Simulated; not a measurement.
# Zn: pressure up to the limit of the methods

Aim: compress Zn (hcp type) step by step, far beyond the usual range, and follow pressure and electronic structure. The runs shown use LAPW, crystal datasets and norm-conserving. Companion runs by PAW are cited. Its runs: the reference run (LAPW); volume scaled by 1 (crystal datasets and norm-conserving); volume scaled by 0.9 (LAPW); volume scaled by 0.8 (LAPW, crystal datasets and norm-conserving); volume scaled by 0.7 (LAPW, crystal datasets and norm-conserving); volume scaled by 0.6 (LAPW); volume scaled by 0.5 (LAPW); volume scaled by 0.4 (LAPW, crystal datasets and norm-conserving).

Computed with an electronic-structure code (DFT PBE, with the methods named in each step, unless a step's input says otherwise).

### Step 1. The structure to begin with

Symmetry: P6_3/mmc, No. 194, hexagonal system. The conventional cell has a = 2.667 Å, b = 2.667 Å, c = 4.893 Å, α = 90.00°, β = 90.00°, γ = 120.00°. Zn (site symmetry -6m2) is surrounded by 12 Zn at 2.67 to 2.89 Å.

Coordinates:

```
CELL_PARAMETERS angstrom
2.66706 0.00000 0.00000
-1.33353 2.30974 0.00000
0.00000 0.00000 4.89266
ATOMIC_POSITIONS crystal
Zn 0.33333 0.66667 0.25000
Zn 0.66667 0.33333 0.75000
```

Whether this phase is the stable one at these pressures isn't tested.

Atoms are numbered in the order of the input: Zn1, Zn2.

### Step 2. The reference volume, LAPW

input.yaml

```yaml
crystal:
  lattice:
    - [2.6670622094, 0.0, 0.0]
    - [-1.3335311047, 2.3097436268, 0.0]
    - [0.0, 0.0, 4.8926589531]
  atoms:
    - { symbol: Zn, position: [0.3333333333, 0.6666666667, 0.25] }
    - { symbol: Zn, position: [0.6666666667, 0.3333333333, 0.75] }
kpoints:
  mp_grid: { grid: [16, 16, 9] }
  band_path:
    path:
      - [0.0, 0.0, 0.0]
      - [0.5, 0.0, 0.0]
      - [0.3333333333, 0.3333333333, 0.0]
      - [0.0, 0.0, 0.0]
      - [0.0, 0.0, 0.5]
      - [0.5, 0.0, 0.5]
      - [0.3333333333, 0.3333333333, 0.5]
      - [0.0, 0.0, 0.5]
      - [0.5, 0.0, 0.5]
    npoints: 14
scf:
  occupations: { method: fermi_dirac, width: 0.05 }
hamiltonian:
  xc: pbe
  pseudopotentials: { kind: all_electron, lapw: { basis_error: 0.001 } }
output:
  forces: true
  stress: true
  eigenvalues: true
  populations: true
  dos: { projected: true, de: 0.2, e_range: [-14, 8] }
```

Launch:

```sh
> dft run input.yaml --threads 1 --pin off --max-ram 2048MiB --backend cpu --events-out ev --progress --plain --runs-dir out
```

### Step 3. Volume scaled by 1, crystal datasets

input.yaml

```yaml
crystal:
  lattice:
    - [2.6670622094, 0.0, 0.0]
    - [-1.3335311047, 2.3097436268, 0.0]
    - [0.0, 0.0, 4.8926589531]
  atoms:
    - { symbol: Zn, position: [0.3333333333, 0.6666666667, 0.25] }
    - { symbol: Zn, position: [0.6666666667, 0.3333333333, 0.75] }
kpoints:
  mp_grid: { grid: [16, 16, 9] }
scf:
  occupations: { method: fermi_dirac, width: 0.05 }
hamiltonian:
  xc: pbe
  pseudopotentials: { kind: all_electron, datasets: crystal }
output:
  forces: true
  stress: true
  eigenvalues: true
```

### Step 4. Volume scaled by 1, norm-conserving

input.yaml, as its differences from that of step 3:

```diff
@@ -14,3 +14,3 @@
   xc: pbe
-  pseudopotentials: { kind: all_electron, datasets: crystal }
+  pseudopotentials: { kind: nc }
 output:
```

### Step 5. Volume scaled by 0.9, LAPW

input.yaml

```yaml
crystal:
  lattice:
    - [2.5929592875, 0.0, 0.0]
    - [-1.2964796437, 2.2455686139, 0.0]
    - [0.0, 0.0, 4.6586743027]
  atoms:
    - { symbol: Zn, position: [0.3333333333, 0.6666666667, 0.25] }
    - { symbol: Zn, position: [0.6666666667, 0.3333333333, 0.75] }
kpoints:
  mp_grid: { grid: [16, 16, 9] }
scf:
  occupations: { method: fermi_dirac, width: 0.05 }
hamiltonian:
  xc: pbe
  pseudopotentials: { kind: all_electron, lapw: { basis_error: 0.001 } }
output:
  forces: true
  stress: true
  eigenvalues: true
  populations: true
```

### Step 6. Volume scaled by 0.8, LAPW

input.yaml, as its differences from that of step 5:

```diff
@@ -2,5 +2,5 @@
   lattice:
-    - [2.5929592875, 0.0, 0.0]
-    - [-1.2964796437, 2.2455686139, 0.0]
-    - [0.0, 0.0, 4.6586743027]
+    - [2.5113870994, 0.0, 0.0]
+    - [-1.2556935497, 2.1749250268, 0.0]
+    - [0.0, 0.0, 4.4144225783]
   atoms:
```

### Step 7. Volume scaled by 0.8, crystal datasets

input.yaml, as its differences from that of step 6:

```diff
@@ -14,3 +14,3 @@
   xc: pbe
-  pseudopotentials: { kind: all_electron, lapw: { basis_error: 0.001 } }
+  pseudopotentials: { kind: all_electron, datasets: crystal }
 output:
@@ -19,2 +19 @@
   eigenvalues: true
-  populations: true
```

### Step 8. Volume scaled by 0.8, norm-conserving

input.yaml, as its differences from that of step 7:

```diff
@@ -14,3 +14,3 @@
   xc: pbe
-  pseudopotentials: { kind: all_electron, datasets: crystal }
+  pseudopotentials: { kind: nc }
 output:
```

### Step 9. Volume scaled by 0.7, LAPW

input.yaml

```yaml
crystal:
  lattice:
    - [2.4780953325, 0.0, 0.0]
    - [-1.2390476662, 2.1460935109, 0.0]
    - [0.0, 0.0, 3.9671009871]
  atoms:
    - { symbol: Zn, position: [0.3333333333, 0.6666666667, 0.25] }
    - { symbol: Zn, position: [0.6666666667, 0.3333333333, 0.75] }
kpoints:
  mp_grid: { grid: [16, 16, 9] }
scf:
  occupations: { method: fermi_dirac, width: 0.05 }
hamiltonian:
  xc: pbe
  pseudopotentials: { kind: all_electron, lapw: { basis_error: 0.001 } }
output:
  forces: true
  stress: true
  eigenvalues: true
  populations: true
```

### Step 10. Volume scaled by 0.7, crystal datasets

input.yaml, as its differences from that of step 9:

```diff
@@ -14,3 +14,3 @@
   xc: pbe
-  pseudopotentials: { kind: all_electron, lapw: { basis_error: 0.001 } }
+  pseudopotentials: { kind: all_electron, datasets: crystal }
 output:
@@ -19,2 +19 @@
   eigenvalues: true
-  populations: true
```

### Step 11. Volume scaled by 0.7, norm-conserving

input.yaml, as its differences from that of step 10:

```diff
@@ -14,3 +14,3 @@
   xc: pbe
-  pseudopotentials: { kind: all_electron, datasets: crystal }
+  pseudopotentials: { kind: nc }
 output:
```

### Step 12. Volume scaled by 0.6, LAPW

input.yaml

```yaml
crystal:
  lattice:
    - [2.3520643609, 0.0, 0.0]
    - [-1.1760321804, 2.0369474879, 0.0]
    - [0.0, 0.0, 3.7745404426]
  atoms:
    - { symbol: Zn, position: [0.3333333333, 0.6666666667, 0.25] }
    - { symbol: Zn, position: [0.6666666667, 0.3333333333, 0.75] }
kpoints:
  mp_grid: { grid: [16, 16, 9] }
scf:
  occupations: { method: fermi_dirac, width: 0.05 }
hamiltonian:
  xc: pbe
  pseudopotentials: { kind: all_electron, lapw: { basis_error: 0.001 } }
output:
  forces: true
  stress: true
  eigenvalues: true
  populations: true
```

### Step 13. Volume scaled by 0.5, LAPW

input.yaml, as its differences from that of step 12:

```diff
@@ -2,5 +2,5 @@
   lattice:
-    - [2.3520643609, 0.0, 0.0]
-    - [-1.1760321804, 2.0369474879, 0.0]
-    - [0.0, 0.0, 3.7745404426]
+    - [2.2130912985, 0.0, 0.0]
+    - [-1.1065456493, 1.9165932854, 0.0]
+    - [0.0, 0.0, 3.5528966831]
   atoms:
```

### Step 14. Volume scaled by 0.4, LAPW

input.yaml, as its differences from that of step 13:

```diff
@@ -2,5 +2,5 @@
   lattice:
-    - [2.2130912985, 0.0, 0.0]
-    - [-1.1065456493, 1.9165932854, 0.0]
-    - [0.0, 0.0, 3.5528966831]
+    - [2.0532795128, 0.0, 0.0]
+    - [-1.0266397564, 1.7781922192, 0.0]
+    - [0.0, 0.0, 3.3019848706]
   atoms:
@@ -10,2 +10,14 @@
   mp_grid: { grid: [16, 16, 9] }
+  band_path:
+    path:
+      - [0.0, 0.0, 0.0]
+      - [0.5, 0.0, 0.0]
+      - [0.3333333333, 0.3333333333, 0.0]
+      - [0.0, 0.0, 0.0]
+      - [0.0, 0.0, 0.5]
+      - [0.5, 0.0, 0.5]
+      - [0.3333333333, 0.3333333333, 0.5]
+      - [0.0, 0.0, 0.5]
+      - [0.5, 0.0, 0.5]
+    npoints: 8
 scf:
@@ -20 +32,2 @@
   populations: true
+  dos: { projected: true, de: 0.2, e_range: [-14, 8] }
```

### Step 15. Volume scaled by 0.4, crystal datasets

input.yaml

```yaml
crystal:
  lattice:
    - [2.0532795128, 0.0, 0.0]
    - [-1.0266397564, 1.7781922192, 0.0]
    - [0.0, 0.0, 3.3019848706]
  atoms:
    - { symbol: Zn, position: [0.3333333333, 0.6666666667, 0.25] }
    - { symbol: Zn, position: [0.6666666667, 0.3333333333, 0.75] }
kpoints:
  mp_grid: { grid: [16, 16, 9] }
scf:
  occupations: { method: fermi_dirac, width: 0.05 }
hamiltonian:
  xc: pbe
  pseudopotentials: { kind: all_electron, datasets: crystal }
output:
  forces: true
  stress: true
  eigenvalues: true
```

### Step 16. Volume scaled by 0.4, norm-conserving

input.yaml, as its differences from that of step 15:

```diff
@@ -14,3 +14,3 @@
   xc: pbe
-  pseudopotentials: { kind: all_electron, datasets: crystal }
+  pseudopotentials: { kind: nc }
 output:
```

(Steps that only read results are left out.)

Before running it: what results should come out? Wanted: LAPW pressure at 0.4 of the volume; PAW pressure at 0.4 of the volume; PAW; crystal datasets pressure at 0.4 of the volume; norm-conserving pressure at 0.4 of the volume; fitted bulk modulus at zero pressure.

The runs gave:

| quantity | value |
| --- | --- |
| LAPW pressure at 0.4 of the volume | 658.2 GPa |
| PAW pressure at 0.4 of the volume | 658.0 GPa |
| PAW (level accurate) pressure at 0.4 of the volume | 658.4 GPa |
| crystal datasets pressure at 0.4 of the volume | 658.1 GPa |
| norm-conserving pressure at 0.4 of the volume | 665.6 GPa |
| fitted bulk modulus at zero pressure (LAPW) | 74 GPa |
| its pressure derivative | 4.85 |

In words: By LAPW the pressure climbs to 658 GPa at 0.4 of the first volume. A third-order Birch-Murnaghan curve fits the range only roughly (B₀ = 74 GPa, B′ = 4.85, misfit at most 2.90 GPa). A fit over so wide a range leans to the high pressures, so B₀ can be off by several per cent. Where LAPW's pressure is over 3 GPa, PAW's departs from it by at most 0.2 %, at 0.9 of the volume. The ions are at rest, and the electrons smeared by 0.05 eV.

**Sources of the measured values.**

Zinc: structure, compression and core levels

Zinc is a hexagonal close-packed metal whose cell is stretched along $c$, so that bonding within the basal layers is stronger than between them. The anisotropy shows in the linear thermal expansion at 6.2 GPa, $15\times10^{-6}$ K$^{-1}$ along $a$ and $65\times10^{-6}$ K$^{-1}$ along $c$, from synchrotron diffraction on foil in a diamond-anvil cell with NaCl as medium [1]; the source finds both close to ambient-pressure values [1].

Compression reduces $c/a$. At room temperature the ratio falls to $\sqrt{3}$ near 10 GPa; at 600 K this takes 10.4 GPa [1]. This is the proposed isomorphic change from hcp to hcp′, with no discernible jump in volume [1]. A third-order Birch-Murnaghan fit to room-temperature data spanning both regimes gives $V_0 = 30.6 \pm 0.1$ Å$^3$ for the two-atom cell, $B_0 = 63 \pm 2$ GPa and $B_0' = 5.6 \pm 0.4$ [1]. Thermal expansion makes this volume roughly 2% larger than that of a static lattice, and the bulk modulus correspondingly lower.

Photoemission puts the Zn $2p_{3/2}$ level of a sputtered zinc film at 1021.8 eV [2]. The L$_3$ absorption edge of a 309 nm evaporated film, read at half the slope, lies at 1021.0 eV [4]. The L$_2$ edge from the same spectrum, 1048.0 eV [4], is doubtful: it implies a $2p$ splitting of 27.0 eV, against the usual 23 eV or so.

For ten monolayers of zinc on n-type GaP(100) at 298 K, the $3d$ peak lies at $-10.6 \pm 0.1$ eV relative to the Fermi level, with its spin-orbit components unresolved [3]; this describes a supported overlayer, not bulk zinc.

Sources

[1] "High-pressure high-temperature phase diagram of zinc" (2018, arXiv:1806.09412)
[2] "Zn1−xTex Ovonic Threshold Switching Device Performance and its Correlation to Material Parameters" (2018, doi:10.1038/s41598-018-30207-0)
[3] "Ultrafast time-resolved extreme ultraviolet (XUV) photoelectron spectroscopy of hole transfer in a Zn/n-GaP Schottky junction" (2018, doi:10.1063/1.5046776)
[4] "Demonstration of Near Edge X-ray Absorption Fine Structure Spectroscopy of Transition Metals Using Xe/He Double Stream Gas Puff Target Soft X-ray Source" (2021, doi:10.3390/ma14237337)

Run times: 31 timed runs behind this (inputs of 2 atoms) took 2.9 to 49 s of wall time each (median 13 s), on one thread of Arm Neoverse V2. The hosts were shared, and the program was a development build.
